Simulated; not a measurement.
Crystal: YSb.

```
Sb Y
1.0
     0.00000    3.09500    3.09500
     3.09500    0.00000    3.09500
     3.09500    3.09500    0.00000
Sb Y
1 1
Direct
  0.00000 0.00000 0.00000
  0.50000 0.50000 0.50000
```

Base run:

```yaml
Program: an electronic-structure code
Functional: PBEsol
Potentials_or_basis: all-electron LAPW, non-relativistic
Cutoff: 183 eV
Density_cutoff: 731 eV
Basis_error_allowed: 0.001 eV/atom
k_mesh: 8 × 8 × 8
Occupations: fermi-dirac, width 0.05 eV
Spin: no spin polarisation
```

Its results: pressure -1.2 GPa.

**Question.** The run is repeated on the same cell with these changes: potentials or basis from all-electron LAPW, non-relativistic to all-electron PAW datasets made for the crystal. What comes out?

**Answer.** Pressure -2.1 GPa.

Caveats: relativity is left out, which matters for the heavier elements (some runs).

Not every run made on this cell is shown here.

Cost: of two timed runs behind this (PBEsol band structure; inputs of 2 atoms), the shorter needed 12 s of wall time and the longer 14 s, on one thread of Arm Neoverse V2. The hosts were shared, so the times are rough. The program was a development build.
